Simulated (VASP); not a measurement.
# Si12C11 (a cell with a defect) in VASP: a series of runs, part 3 of 3

VASP 6.6.1. The steps go on from the part before.

## (6) Single point, PBEsol, collinear spin, ferromagnetic start

Contents of INCAR:

```
SYSTEM = Si12C11
ALGO     = Normal         ! electronic algorithm
EDIFF    = 1E-5           ! SCF threshold, eV
ENCUT    = 450            ! plane-wave cutoff, eV
GGA      = PS             ! functional
ISIF     = 2              ! what is computed and relaxed
ISMEAR   = 0              ! smearing method
ISPIN    = 2              ! spin polarisation
LASPH    = .TRUE.         ! aspherical terms in the spheres
LCHARG   = .FALSE.        ! write CHGCAR
LORBIT   = 11             ! projections on sites
LREAL    = Auto         
LWAVE    = .FALSE.        ! write WAVECAR
MAGMOM   = 0.25 0.25 0.25 0 0.25 0 0 0 0 0 0 0 0 0 0 0 0 0 0 0 0 0 0 ! initial moments
NELECT   = 91.0         
NELM     = 120            ! most SCF steps
NUPDOWN  = 1              ! fixed moment
PREC     = Accurate       ! precision mode
SIGMA    = 0.03           ! smearing width, eV
```

Contents of KPOINTS:

```
k-points
0
G
  2 3 3
  0 0 0
```

Contents of POSCAR:

```
Si12C11
1.0
    0.0000000000      6.5370000000      6.5370000000
    4.3580000000      0.0000000000      4.3580000000
    4.3580000000      4.3580000000      0.0000000000
Si C
12 11
Direct
    0.0000000000      0.0000000000      0.0000000000
    0.0000000000      0.0000000000      0.5000000000
    0.0000000000      0.5000000000      0.0000000000
    0.0000000000      0.5000000000      0.5000000000
    0.3333330000      0.0000000000      0.0000000000
    0.3333330000      0.0000000000      0.5000000000
    0.3333330000      0.5000000000      0.0000000000
    0.3333330000      0.5000000000      0.5000000000
    0.6666670000      0.0000000000      0.0000000000
    0.6666670000      0.0000000000      0.5000000000
    0.6666670000      0.5000000000      0.0000000000
    0.6666670000      0.5000000000      0.5000000000
    0.0833333333      0.1250000000      0.6250000000
    0.0833333333      0.6250000000      0.1250000000
    0.0833333333      0.6250000000      0.6250000000
    0.4166663333      0.1250000000      0.1250000000
    0.4166663333      0.1250000000      0.6250000000
    0.4166663333      0.6250000000      0.1250000000
    0.4166663333      0.6250000000      0.6250000000
    0.7500003333      0.1250000000      0.1250000000
    0.7500003333      0.1250000000      0.6250000000
    0.7500003333      0.6250000000      0.1250000000
    0.7500003333      0.6250000000      0.6250000000
```

Potentials or basis: VASP PAW PBE potentials, release 64 (Si, C).

The run is started by

```
cat potpaw_PBE.64/Si/POTCAR potpaw_PBE.64/C/POTCAR > POTCAR
mpirun -np 1 vasp_std > vasp.out
```

OUTCAR:

```text
SYSTEM = Si12C11
   EDIFF = 1E-5
   ENCUT = 450
   GGA = PS
   ISIF = 2
   ISMEAR = 0
   ISPIN = 2
   LASPH = .TRUE.
   LORBIT = 11
   LREAL = Auto
   NELECT = 91.0
   NELM = 120
   NUPDOWN = 1
   PREC = Accurate

 ion  position               nearest neighbor table
   1  0.000  0.000  0.000-  20 1.89  14 1.89  13 1.89   9 3.08   5 3.08  11 3.08  10 3.08   6 3.08
                             7 3.08   2 3.08   4 3.08   3 3.08   3 3.08   4 3.08   2 3.08
   2  0.000  0.000  0.500-  21 1.89  13 1.89  15 1.89  10 3.08   6 3.08  12 3.08   9 3.08   5 3.08
                             8 3.08   1 3.08   3 3.08   4 3.08   3 3.08   4 3.08   1 3.08
   3  0.000  0.500  0.000-  22 1.89  14 1.89  15 1.89  11 3.08   7 3.08  12 3.08   9 3.08   8 3.08
                             5 3.08   2 3.08   4 3.08   4 3.08   1 3.08   2 3.08   1 3.08
   4  0.000  0.500  0.500-  23 1.89  15 1.89  13 1.89  14 1.89   8 3.08  12 3.08  11 3.08  10 3.08
                             7 3.08   6 3.08   1 3.08   3 3.08   2 3.08   1 3.08   2 3.08   3 3.08
   5  0.333  0.000  0.000-  16 1.89  17 1.89  18 1.89   1 3.08   3 3.08   2 3.08   7 3.08   6 3.08
                             6 3.08   8 3.08   7 3.08   8 3.08  10 3.08  11 3.08   9 3.08
   6  0.333  0.000  0.500-  13 1.89  17 1.89  16 1.89  19 1.89   2 3.08   1 3.08   4 3.08   5 3.08
                             8 3.08   5 3.08   7 3.08   7 3.08   8 3.08   9 3.08  12 3.08  10 3.08
   7  0.333  0.500  0.000-  14 1.89  18 1.89  16 1.89  19 1.89   3 3.08   1 3.08   4 3.08   5 3.08
                             8 3.08   6 3.08   8 3.08   5 3.08   6 3.08  12 3.08   9 3.08  11 3.08
   8  0.333  0.500  0.500-  15 1.89  19 1.89  18 1.89  17 1.89   4 3.08   3 3.08   2 3.08   6 3.08
                             7 3.08   5 3.08   7 3.08   5 3.08   6 3.08  11 3.08  10 3.08  12 3.08
   9  0.667  0.000  0.000-  20 1.89  21 1.89  22 1.89  16 1.89   1 3.08   2 3.08   3 3.08  10 3.08
[... 4 lines left out ...]
                            10 3.08  12 3.08  12 3.08   9 3.08  10 3.08   5 3.08   8 3.08   7 3.08
  12  0.667  0.500  0.500-  23 1.89  22 1.89  21 1.89  19 1.89   4 3.08   3 3.08   2 3.08  10 3.08
                             9 3.08  11 3.08  11 3.08   9 3.08  10 3.08   6 3.08   7 3.08   8 3.08
  13  0.083  0.125  0.625-   6 1.89   2 1.89   4 1.89   1 1.89
  14  0.083  0.625  0.125-   7 1.89   3 1.89   4 1.89   1 1.89
  15  0.083  0.625  0.625-   8 1.89   4 1.89   2 1.89   3 1.89
  16  0.417  0.125  0.125-   5 1.89   6 1.89   7 1.89   9 1.89
  17  0.417  0.125  0.625-   6 1.89   5 1.89   8 1.89  10 1.89
[... 1208 lines left out ...]

------------------------ aborting loop because EDIFF is reached ----------------------------------------

  FORCE on cell =-STRESS in cart. coord.  units (eV):
  Direction    XX          YY          ZZ          XY          YZ          ZX
  --------------------------------------------------------------------------------------
  -------------------------------------------------------------------------------------
  Total      -14.2425855    -13.4278600    -13.4278600      1.2848790     -0.6875979      1.2848790
  in kB      -91.9002063    -86.6431941    -86.6431941      8.2906750     -4.4367219      8.2906751
  external PRESSURE =     -88.3955315 kB  Pullay stress =       0.0000000 kB

 VOLUME and BASIS-vectors are now :
 -----------------------------------------------------------------------------
  energy-cutoff  :      450.00
  volume of cell :      248.30
      direct lattice vectors                 reciprocal lattice vectors
     0.000000000  6.537000000  6.537000000    -0.076487685  0.076487685  0.076487685
     4.358000000  0.000000000  4.358000000     0.114731528 -0.114731528  0.114731528
     4.358000000  4.358000000  0.000000000     0.114731528  0.114731528 -0.114731528

 POSITION                                       TOTAL-FORCE (eV/Angst)
 -----------------------------------------------------------------------------------
      0.00000      0.00000      0.00000        -0.563339     -0.474687     -0.474687
      2.17900      2.17900      0.00000         0.496174      0.609116     -0.559470
      2.17900      0.00000      2.17900         0.496174     -0.559470      0.609116
      4.35800      2.17900      2.17900         0.232702     -0.176475     -0.176475
      0.00000      2.17900      2.17900        -0.403390      0.417149      0.417149
      2.17900      4.35800      2.17900        -0.163602      0.297563     -0.135060
[... 15 lines left out ...]
      3.26850      5.44750      7.62650        -0.292002      0.296124     -0.288793
      5.44750      7.62650      7.62650        -0.010055      0.027669      0.027669
 -----------------------------------------------------------------------------------
    total drift:                               -0.003617     -0.000199     -0.000199

  FREE ENERGIE OF THE ION-ELECTRON SYSTEM (eV)
  ---------------------------------------------------
  free  energy   TOTEN  =      -186.4157441908 eV

  energy  without entropy=     -186.4147545161  energy(sigma->0) =     -186.41524935

 total charge

# of ion       s       p       d       tot
------------------------------------------
    1        0.736   0.881   0.000   1.617
    2        0.735   0.879   0.000   1.614
    3        0.735   0.879   0.000   1.614
    4        0.704   0.960   0.000   1.665
    5        0.727   0.874   0.000   1.600
    6        0.705   0.961   0.000   1.666
[... 15 lines left out ...]
   22        0.836   1.678   0.000   2.514
   23        0.831   1.692   0.000   2.523
--------------------------------------------------
tot         17.783  29.621   0.000  47.404

 magnetization (x)

# of ion       s       p       d       tot
------------------------------------------
    1        0.034   0.065   0.000   0.098
    2        0.030   0.054   0.000   0.084
    3        0.030   0.054   0.000   0.084
    4        0.001  -0.001   0.000  -0.000
    5        0.009   0.026   0.000   0.035
    6        0.001   0.001   0.000   0.001
[... 15 lines left out ...]
   22        0.001   0.006   0.000   0.007
   23        0.000  -0.000   0.000  -0.000
--------------------------------------------------
tot          0.147   0.283   0.000   0.430
```

OSZICAR:

```text
N       E                     dE             d eps       ncg     rms          rms(c)
DAV:   1     0.239184717606E+03    0.23918E+03   -0.38003E+04  1856   0.125E+03
DAV:   2    -0.179944669926E+03   -0.41913E+03   -0.40399E+03  2378   0.226E+02
DAV:   3    -0.206016574834E+03   -0.26072E+02   -0.25865E+02  2208   0.570E+01
DAV:   4    -0.206587079541E+03   -0.57050E+00   -0.56885E+00  2288   0.915E+00
DAV:   5    -0.206599785560E+03   -0.12706E-01   -0.12694E-01  2278   0.135E+00    0.288E+01
DAV:   6    -0.187015874094E+03    0.19584E+02   -0.66986E+01  2056   0.239E+01    0.130E+01
DAV:   7    -0.186566487462E+03    0.44939E+00   -0.59663E+00  2286   0.761E+00    0.567E+00
DAV:   8    -0.186434480694E+03    0.13201E+00   -0.37862E-01  2152   0.207E+00    0.202E+00
DAV:   9    -0.186415274967E+03    0.19206E-01   -0.43024E-02  2200   0.812E-01    0.651E-01
DAV:  10    -0.186415620958E+03   -0.34599E-03   -0.43061E-03  2202   0.227E-01    0.242E-01
DAV:  11    -0.186415698223E+03   -0.77265E-04   -0.64122E-04  2176   0.930E-02    0.893E-02
DAV:  12    -0.186415743707E+03   -0.45485E-04   -0.12276E-04  2158   0.483E-02    0.287E-02
DAV:  13    -0.186415744191E+03   -0.48370E-06   -0.15134E-05  1476   0.169E-02
   1 F= -.18641574E+03 E0= -.18641525E+03  d E =-.989675E-03  mag=     1.0000
```

It took 4 min on 1 thread of Intel Xeon 6975P-C (Granite Rapids), shared host; peak memory 0.53 GiB.

What came out:

- Free energy: -186.4157 eV
- Largest force: 0.964 eV/Å
- Net moment: 1.00 μB per cell
- Site moments: Si +0.10, +0.08, -0.00, +0.04, +0.00, +0.01; C +0.02, +0.01, -0.00 μB
- Valence electrons inside the program's atomic spheres: Si 1.62, 1.61, 1.67, 1.60, 1.65, 1.66; C 2.51, 2.52

Forces in eV/Å, atoms in the order of the input:
```
Si  -0.563 -0.475 -0.475
Si   0.496  0.609 -0.559
Si   0.496 -0.559  0.609
Si   0.233 -0.176 -0.176
Si  -0.403  0.417  0.417
Si  -0.164  0.298 -0.135
Si  -0.164 -0.135  0.298
Si   0.117  0.185  0.185
Si  -0.462  0.199  0.199
Si  -0.095  0.412 -0.195
Si  -0.095 -0.195  0.412
Si   0.277  0.007  0.007
C   -0.022 -0.040  0.495
C   -0.022  0.495 -0.040
C   -0.512  0.001  0.001
C    0.261 -0.346 -0.346
C    0.395 -0.390 -0.370
C    0.395 -0.370 -0.390
C    0.017 -0.059 -0.059
C    0.410  0.087  0.087
C   -0.292 -0.289  0.296
C   -0.292  0.296 -0.289
C   -0.010  0.028  0.028
```

Caveat: the k mesh is coarse (spacing up to 0.42 Å⁻¹), so the values aren't converged; the cell is charged against a uniform background, so pressure and absolute levels hang on convention; the cutoff is under 1.25 times the usual one of these potentials, so pressure, stress and relaxed cells hold a basis-set (Pulay) error; the PAW data sets were made with another functional, which shifts forces and pressure a little; the total moment is fixed, so each spin has its own Fermi level.

## (7) Overview

```tsv
spin	fixed moment (μB)	gap on the mesh (eV)	moment (μB)	largest force (eV/Å)
collinear, ferromagnetic start	-	none	0.11	1.09
off	-	none	-	1.09
collinear, ferromagnetic start	1	-	1.00	0.96
```

Alike in all rows: task single point; level PBEsol; potentials or basis VASP PAW PBE potentials, release 64 (Si, C); cell as given; k mesh 2 × 3 × 3; cutoff (eV) 450; smearing gaussian 0.03 eV; the mesh is coarse, so values aren't converged.

Caveats: all runs use coarse meshes; the cell is charged against a uniform background, so pressure and absolute levels hang on convention; the cutoff is under 1.25 times the usual one of these potentials, so pressure, stress and relaxed cells hold a basis-set (Pulay) error; the PAW data sets were made with another functional, which shifts forces and pressure a little; the total moment is fixed, so each spin has its own Fermi level (some runs).

Total energies depend on the potentials used, so only differences within one code and one set of settings carry meaning.
